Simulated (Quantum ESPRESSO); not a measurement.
# SnSb (Stistaite) (R-3m) in Quantum ESPRESSO: reference runs

Reference runs on SnSb (Stistaite): the cell as given and a disturbed copy.

Everything below comes from runs of Quantum ESPRESSO 7.5. Logs are shortened: lines on timing, memory, paths and dates and some standing lists are left out, and cuts for length are marked.

### Step 1. The structure

The structure is trigonal, space group R-3m (No. 166). Conventional cell: a = 4.307 Å, b = 4.307 Å, c = 10.721 Å, α = 90.00°, β = 90.00°, γ = 120.00°. Sb (site symmetry -3m) has 6 Sn at 3.06 Å as nearest neighbours. Sn (site symmetry -3m) has 6 Sb at 3.06 Å as nearest neighbours.

### Step 2. Single point, PBE

Input file pw.in:

```
&CONTROL
  calculation = 'scf'
  prefix = 'pwscf'
  outdir = './tmp'
  pseudo_dir = './pseudo'
  tprnfor = .true.
  tstress = .true.
  disk_io = 'low'
/
&SYSTEM
  ibrav = 0
  nat = 2
  ntyp = 2
  ecutwfc = 60
  ecutrho = 480
  nbnd = 22
  occupations = 'smearing'
  smearing = 'fd'
  degauss = 0.00367493
/
&ELECTRONS
  conv_thr = 4d-10
  electron_maxstep = 120
  mixing_beta = 0.5
/
ATOMIC_SPECIES
Sb   121.7600 sb_pbe_v1.4.uspp.F.UPF
Sn   118.7100 Sn_pbe_v1.uspp.F.UPF
CELL_PARAMETERS angstrom
   2.1534146819    1.2432745463    3.5737473948
  -2.1534146819    1.2432745463    3.5737473948
   0.0000000000   -2.4865490925    3.5737473948
ATOMIC_POSITIONS crystal
Sb     0.5000000000    0.5000000000    0.5000000000
Sn     0.0000000000    0.0000000000    0.0000000000
K_POINTS automatic
8 8 8 0 0 0
```

Input file pp_density.in:

```
&INPUTPP
  prefix = 'pwscf'
  outdir = './tmp'
  filplot = 'density.dat'
  plot_num = 0
/
&PLOT
  nfile = 1
  filepp(1) = 'density.dat'
  iflag = 3
  output_format = 6
  fileout = 'density.cube'
/
```

Input file pp_potential.in:

```
&INPUTPP
  prefix = 'pwscf'
  outdir = './tmp'
  filplot = 'potential.dat'
  plot_num = 11
/
&PLOT
  nfile = 1
  filepp(1) = 'potential.dat'
  iflag = 3
  output_format = 6
  fileout = 'potential.cube'
/
```

Potentials or basis: SSSP 1.3 efficiency PBE.

Started as:

```sh
> OMP_NUM_THREADS=1 pw.x -in pw.in > pw.out
> OMP_NUM_THREADS=1 pp.x -in pp_density.in > pp_density.out
> OMP_NUM_THREADS=1 pp.x -in pp_potential.in > pp_potential.out
```

pw.out:

```text
This program is part of the open-source Quantum ESPRESSO suite
     for quantum simulation of materials; please cite
[... 6 lines left out ...]
     using ibrav=0 with symmetry is DISCOURAGED, use correct ibrav instead

     Subspace diagonalization in iterative solution of the eigenvalue problem:
     a serial algorithm will be used

     G-vector sticks info
     --------------------
     sticks:   dense  smooth     PW     G-vecs:    dense   smooth      PW
     Sum        2229    1115    345                68807    24297    4081

     Using Slab Decomposition

     bravais-lattice index     =            0
     lattice parameter (alat)  =       8.2273  a.u.
     unit-cell volume          =     387.4061 (a.u.)^3
     number of atoms/cell      =            2
     number of atomic types    =            2
     number of electrons       =        29.00
     number of Kohn-Sham states=           22
     kinetic-energy cutoff     =      60.0000  Ry
     charge density cutoff     =     480.0000  Ry
     scf convergence threshold =      4.0E-10
     mixing beta               =       0.5000
     number of iterations used =            8  plain     mixing
     Exchange-correlation= SLA  PW   PBE  PBE
                           (   1   4   3   4   0   0   0)

     celldm(1)=   8.227277  celldm(2)=   0.000000  celldm(3)=   0.000000
     celldm(4)=   0.000000  celldm(5)=   0.000000  celldm(6)=   0.000000

     crystal axes: (cart. coord. in units of alat)
               a(1) = (   0.494619   0.285568   0.820855 )
               a(2) = (  -0.494619   0.285568   0.820855 )
               a(3) = (   0.000000  -0.571136   0.820855 )

     reciprocal axes: (cart. coord. in units 2 pi/alat)
               b(1) = (  1.010880  0.583632  0.406081 )
               b(2) = ( -1.010880  0.583632  0.406081 )
               b(3) = (  0.000000 -1.167264  0.406081 )

     PseudoPot. # 1 for Sb read from file:
     sb_pbe_v1.4.uspp.F.UPF
     Pseudo is Ultrasoft + core correction, Zval = 15.0
     Generated by new atomic code, or converted to UPF format
     Using radial grid of  891 points,  6 beta functions with:
                l(1) =   0
                l(2) =   0
                l(3) =   1
                l(4) =   1
                l(5) =   2
                l(6) =   2
     Q(r) pseudized with  8 coefficients,  rinner =    1.350   1.350   1.350
                                                       1.350   1.350

     PseudoPot. # 2 for Sn read from file:
     Sn_pbe_v1.uspp.F.UPF
     Pseudo is Ultrasoft + core correction, Zval = 14.0
     Generated by new atomic code, or converted to UPF format
     Using radial grid of  891 points,  6 beta functions with:
                l(1) =   0
                l(2) =   0
                l(3) =   1
                l(4) =   1
                l(5) =   2
                l(6) =   2
     Q(r) pseudized with  6 coefficients,  rinner =    1.200   1.200   1.200
                                                       1.200   1.200

     atomic species   valence    mass     pseudopotential
     Sb               15.00   121.76000     Sb( 1.00)
     Sn               14.00   118.71000     Sn( 1.00)

     12 Sym. Ops., with inversion, found

   Cartesian axes

     site n.     atom                  positions (alat units)
         1        Sb     tau(   1) = (   0.0000000   0.0000000   1.2312829  )
         2        Sn     tau(   2) = (   0.0000000   0.0000000   0.0000000  )

     number of k points=    65  Fermi-Dirac smearing, width (Ry)=  0.0037
                       cart. coord. in units 2pi/alat
        k(    1) = (   0.0000000   0.0000000   0.0000000), wk =   0.0039062
        k(    2) = (   0.0000000  -0.1459080   0.0507601), wk =   0.0234375
        k(    3) = (   0.0000000  -0.2918159   0.1015201), wk =   0.0234375
        k(    4) = (   0.0000000  -0.4377239   0.1522802), wk =   0.0234375
        k(    5) = (   0.0000000   0.5836318  -0.2030403), wk =   0.0117188
        k(    6) = (  -0.1263600  -0.0729540   0.1015201), wk =   0.0234375
[... 57 lines left out ...]
        k(   64) = (   0.8845200   0.3647699  -0.2030403), wk =   0.0234375
        k(   65) = (   0.0000000   0.0000000  -0.6091208), wk =   0.0039062

     Dense  grid:    68807 G-vectors     FFT dimensions: (  60,  60,  60)

     Smooth grid:    24297 G-vectors     FFT dimensions: (  45,  45,  45)

     Initial potential from superposition of free atoms

     starting charge      26.9999, renormalised to      29.0000
     Starting wfcs are   18 randomized atomic wfcs +    4 random wfcs

     Self-consistent Calculation

     iteration #  1     ecut=    60.00 Ry     beta= 0.50
     Davidson diagonalization with overlap
     ethr =  1.00E-02,  avg # of iterations =  6.4

     total energy              =    -347.75008712 Ry
     estimated scf accuracy    <       2.09779315 Ry

     iteration #  2     ecut=    60.00 Ry     beta= 0.50
     Davidson diagonalization with overlap
     ethr =  7.23E-03,  avg # of iterations =  2.0

     total energy              =    -348.18969273 Ry
     estimated scf accuracy    <       0.01934082 Ry

     iteration #  3     ecut=    60.00 Ry     beta= 0.50
     Davidson diagonalization with overlap
     ethr =  6.67E-05,  avg # of iterations =  4.2

     total energy              =    -348.19182359 Ry
     estimated scf accuracy    <       0.00305359 Ry

     iteration #  4     ecut=    60.00 Ry     beta= 0.50
     Davidson diagonalization with overlap
     ethr =  1.05E-05,  avg # of iterations =  2.7

     total energy              =    -348.19205305 Ry
     estimated scf accuracy    <       0.00007616 Ry

     iteration #  5     ecut=    60.00 Ry     beta= 0.50
     Davidson diagonalization with overlap
     ethr =  2.63E-07,  avg # of iterations =  2.7
[... 8 lines left out ...]
     total energy              =    -348.19207389 Ry
     estimated scf accuracy    <       0.00000185 Ry

     iteration #  7     ecut=    60.00 Ry     beta= 0.50
     Davidson diagonalization with overlap
     ethr =  6.38E-09,  avg # of iterations =  2.0

     total energy              =    -348.19207402 Ry
     estimated scf accuracy    <       0.00000017 Ry

     iteration #  8     ecut=    60.00 Ry     beta= 0.50
     Davidson diagonalization with overlap
     ethr =  5.80E-10,  avg # of iterations =  2.0

     total energy              =    -348.19207407 Ry
     estimated scf accuracy    <          6.2E-10 Ry

     iteration #  9     ecut=    60.00 Ry     beta= 0.50
     Davidson diagonalization with overlap
     ethr =  2.14E-12,  avg # of iterations =  2.9

     End of self-consistent calculation

          k = 0.0000 0.0000 0.0000 (  3041 PWs)   bands (ev):

   -18.6366 -18.6366 -18.6263 -18.6253 -18.6253 -11.2107 -11.2107 -11.2015
   -11.2015 -11.2015  -1.5318   7.8274   9.2956   9.4912   9.4912  14.8031
    14.8031  14.8663  15.5177  15.7324  15.7324  17.3771

          k = 0.0000-0.1459 0.0508 (  3039 PWs)   bands (ev):

   -18.6363 -18.6363 -18.6258 -18.6251 -18.6248 -11.2126 -11.2123 -11.2014
   -11.2005 -11.2003  -1.3546   6.6413   9.3462   9.5090  10.2584  13.9931
    14.0117  14.1896  15.5453  15.8959  16.0963  18.7226

          k = 0.0000-0.2918 0.1015 (  3023 PWs)   bands (ev):

   -18.6356 -18.6355 -18.6247 -18.6244 -18.6234 -11.2176 -11.2168 -11.2012
   -11.1975 -11.1973  -0.8309   4.8414   9.4688   9.6038  10.9228  12.6957
    12.7129  13.1513  16.1634  16.9028  17.1150  21.4024

          k = 0.0000-0.4377 0.1523 (  3035 PWs)   bands (ev):

   -18.6349 -18.6348 -18.6240 -18.6231 -18.6219 -11.2227 -11.2215 -11.2009
   -11.1941 -11.1941  -0.0081   3.1576   9.7335   9.8326  11.2248  11.6016
    11.6524  12.2792  17.7487  18.4721  18.6871  22.1968

          k = 0.0000 0.5836-0.2030 (  3038 PWs)   bands (ev):

   -18.6347 -18.6345 -18.6238 -18.6225 -18.6213 -11.2248 -11.2236 -11.2009
   -11.1927 -11.1926   0.6806   2.1693   9.9720  10.0414  11.0607  11.1515
    11.4648  11.8077  19.6397  20.0798  20.5290  20.5649
[... 201 lines left out ...]
   -18.6358 -18.6344 -18.6245 -18.6220 -18.6217 -11.2276 -11.2168 -11.2004
   -11.1942 -11.1918   0.3975   3.3788   7.2614   8.1688  10.3280  12.1201
    14.4726  15.4487  16.0445  18.9880  19.7403  21.2347

          k = 0.6318 0.3648-0.3553 (  3043 PWs)   bands (ev):

   -18.6374 -18.6340 -18.6269 -18.6205 -18.6199 -11.2371 -11.2071 -11.2056
   -11.1884 -11.1883   0.9319   4.0881   5.5988   7.5914   7.7982  13.3213
    16.1133  16.4597  18.4746  20.6586  21.0216  21.7058

          k = 0.6318 0.2189-0.3046 (  3040 PWs)   bands (ev):

   -18.6375 -18.6338 -18.6263 -18.6208 -18.6196 -11.2362 -11.2090 -11.2044
   -11.1901 -11.1868   1.2012   3.8704   5.2944   6.8213   8.7889  13.7162
    14.8361  17.3477  18.5096  19.4035  21.8753  22.2557

          k = 0.6318 0.0730-0.2538 (  3052 PWs)   bands (ev):

   -18.6368 -18.6338 -18.6247 -18.6219 -18.6202 -11.2316 -11.2145 -11.2007
   -11.1937 -11.1882   1.2044   3.1964   6.0089   6.8107   9.9248  13.0319
    15.0887  16.7824  17.3523  18.1161  21.2255  21.9937

          k = 0.6318-0.0730-0.2030 (  3040 PWs)   bands (ev):

   -18.6358 -18.6341 -18.6235 -18.6222 -18.6214 -11.2271 -11.2199 -11.1983
   -11.1953 -11.1908   1.0014   2.5932   7.3455   7.6148  10.8164  11.4711
    14.9400  15.4650  17.2781  17.6145  20.6814  20.7107

          k = 0.5054 0.2918-0.2538 (  3040 PWs)   bands (ev):

   -18.6375 -18.6340 -18.6269 -18.6205 -18.6197 -11.2372 -11.2070 -11.2057
   -11.1882 -11.1881   0.9459   4.1094   5.5738   7.5866   7.7833  13.3016
    16.0451  16.3727  18.3504  20.7592  21.1146  21.8974

          k = 0.5054 0.1459-0.2030 (  3041 PWs)   bands (ev):

   -18.6367 -18.6342 -18.6261 -18.6212 -18.6204 -11.2336 -11.2101 -11.2039
   -11.1912 -11.1893   0.6006   3.9233   6.6189   7.0585   9.0013  13.9128
    14.1627  16.7296  16.8545  20.0235  20.7788  20.8441

          k = 0.3791 0.2189-0.1523 (  3037 PWs)   bands (ev):

   -18.6362 -18.6347 -18.6264 -18.6219 -18.6210 -11.2316 -11.2088 -11.2044
   -11.1922 -11.1917  -0.0129   4.4529   7.6797   8.0261   8.2908  13.7080
    15.1788  15.1893  15.6433  20.0677  20.2685  20.6255

          k = 0.0000 0.0000 0.3046 (  3032 PWs)   bands (ev):

   -18.6354 -18.6354 -18.6254 -18.6237 -18.6237 -11.2173 -11.2173 -11.2008
   -11.1976 -11.1976  -0.8491   4.7356   9.6365   9.6365  10.9909  12.7663
    12.7663  13.2687  16.1399  17.0430  17.0430  21.0455

          k = 0.0000-0.1459 0.3553 (  3034 PWs)   bands (ev):
[... 85 lines left out ...]
   -18.6359 -18.6337 -18.6240 -18.6224 -18.6212 -11.2275 -11.2191 -11.1984
   -11.1946 -11.1918   0.9647   2.7014   6.4928   8.7400   9.5106  13.2310
    14.0887  16.6141  16.8947  18.0360  18.6061  21.8037

          k = 0.8845 0.5107-0.2538 (  3040 PWs)   bands (ev):

   -18.6348 -18.6342 -18.6245 -18.6223 -18.6217 -11.2261 -11.2211 -11.1996
   -11.1945 -11.1927   0.6295   2.3914   8.6137   9.1823  10.0297  12.4498
    12.9555  13.8224  17.3323  19.7701  20.2299  20.7850

          k = 0.8845 0.3648-0.2030 (  3050 PWs)   bands (ev):

   -18.6357 -18.6339 -18.6240 -18.6227 -18.6211 -11.2275 -11.2194 -11.1981
   -11.1959 -11.1911   0.9518   2.5281   7.3991   7.6805  10.9737  11.6530
    15.0182  15.5634  17.1104  17.4345  20.8578  20.8742

          k = 0.0000 0.0000-0.6091 (  3028 PWs)   bands (ev):

   -18.6344 -18.6344 -18.6246 -18.6220 -18.6220 -11.2241 -11.2241 -11.2002
   -11.1935 -11.1935   0.6213   2.0978  10.1041  10.1041  11.2234  11.2234
    11.6029  11.9665  19.5756  20.2277  20.3358  20.3358

     the Fermi energy is    10.1492 ev

!    total energy              =    -348.19207407 Ry
     estimated scf accuracy    <          1.6E-10 Ry
     smearing contrib. (-TS)   =      -0.00042087 Ry
     internal energy E=F+TS    =    -348.19165320 Ry

     The total energy is F=E-TS. E is the sum of the following terms:
     one-electron contribution =    -137.81264762 Ry
     hartree contribution      =      87.62749972 Ry
     xc contribution           =     -91.64972983 Ry
     ewald contribution        =    -206.35677547 Ry

     convergence has been achieved in   9 iterations

     Forces acting on atoms (cartesian axes, Ry/au):

     atom    1 type  1   force =     0.00000000    0.00000000    0.00000000
     atom    2 type  2   force =    -0.00000000   -0.00000000   -0.00000000

     Total force =     0.000000     Total SCF correction =     0.000000

     Computing stress (Cartesian axis) and pressure

          total   stress  (Ry/bohr**3)                   (kbar)     P=       17.85
   0.00013935   0.00000000  -0.00000000           20.50        0.00       -0.00
  -0.00000000   0.00013935  -0.00000000           -0.00       20.50       -0.00
   0.00000000  -0.00000000   0.00008534            0.00       -0.00       12.55

=------------------------------------------------------------------------------=
   JOB DONE.
=------------------------------------------------------------------------------=
```

It took 90 s on 1 thread of Intel Xeon Platinum 8488C (Sapphire Rapids), shared host; peak memory 0.36 GiB.

Results:

| Item | Value |
| --- | --- |
| Free energy | -4737.3945 eV |
| Pressure | 1.8 GPa |
| Band gap on the k mesh | none (metal or under the smearing width) |

Stress tensor (GPa, compression positive):
```
2.05 0.00 0.00
0.00 2.05 0.00
0.00 0.00 1.26
```

Spin-orbit coupling is left out, which matters for the levels of Sb.

### Step 3. Single point, PBE (atoms moved at random, drawn with an rms of 0.05 Å)

Edit pw.in of step 2 so:

```diff
@@ -7,3 +7,3 @@
   tstress = .true.
-  disk_io = 'low'
+  disk_io = 'nowf'
 /
@@ -33,4 +33,4 @@
 ATOMIC_POSITIONS crystal
-Sb     0.5000000000    0.5000000000    0.5000000000
-Sn     0.0000000000    0.0000000000    0.0000000000
+Sb     0.5037990000    0.5031590000    0.5048210000
+Sn     0.0063920000   -0.0072100000    0.0074450000
 K_POINTS automatic
```

Potentials or basis: SSSP 1.3 efficiency PBE.

Started as:

```sh
> OMP_NUM_THREADS=1 pw.x -in pw.in > pw.out
```

Wall time 4.6 min (1 thread of Intel Xeon Platinum 8488C (Sapphire Rapids), shared host); peak memory 0.55 GiB.

It converged, with:

```yaml
Free_energy: -4737.3931 eV
Pressure: 1.8 GPa
Largest_force: 0.078 eV/Å
Band_gap_on_the_k_mesh: none (metal or under the smearing width)
```

Forces in eV/Å, atoms in the order of the input:
```
Sb   0.059 -0.034 -0.038
Sn  -0.059  0.034  0.038
```

Stress tensor (GPa, compression positive):
```
 2.07  0.01 -0.01
 0.01  2.08  0.01
-0.01  0.01  1.28
```

Levels at points of the mesh, in eV from the Fermi level:
| k point | band 11 | band 12 | band 13 | band 14 | band 15 | band 16 | band 17 | band 18 | band 19 | band 20 |
| --- | --- | --- | --- | --- | --- | --- | --- | --- | --- | --- |
| (0.00, 0.00, 0.00) | -11.68 | -2.32 | -0.85 | -0.66 | -0.65 | 4.64 | 4.65 | 4.71 | 5.38 | 5.59 |
| (0.00, 0.00, -0.50) | -9.47 | -7.98 | -0.19 | -0.11 | 0.93 | 1.01 | 1.32 | 1.66 | 9.49 | 9.93 |
| (0.00, -0.50, -0.50) | -9.09 | -5.47 | -5.06 | -2.90 | -2.76 | 2.62 | 6.91 | 6.96 | 9.20 | 10.70 |
| (-0.50, -0.50, -0.50) | -9.53 | -8.05 | -0.06 | -0.05 | 1.08 | 1.09 | 1.45 | 1.82 | 9.42 | 10.09 |
| (-0.50, 0.00, 0.00) | -9.47 | -7.98 | -0.19 | -0.11 | 0.93 | 1.01 | 1.32 | 1.66 | 9.49 | 9.93 |
| (0.00, -0.50, 0.00) | -9.47 | -7.97 | -0.18 | -0.11 | 0.91 | 1.01 | 1.30 | 1.68 | 9.47 | 9.95 |
| (0.50, 0.00, 0.50) | -9.10 | -5.46 | -5.08 | -2.89 | -2.77 | 2.62 | 6.91 | 6.96 | 9.20 | 10.70 |
| (-0.50, -0.50, 0.00) | -9.09 | -5.47 | -5.06 | -2.90 | -2.76 | 2.62 | 6.91 | 6.96 | 9.20 | 10.70 |
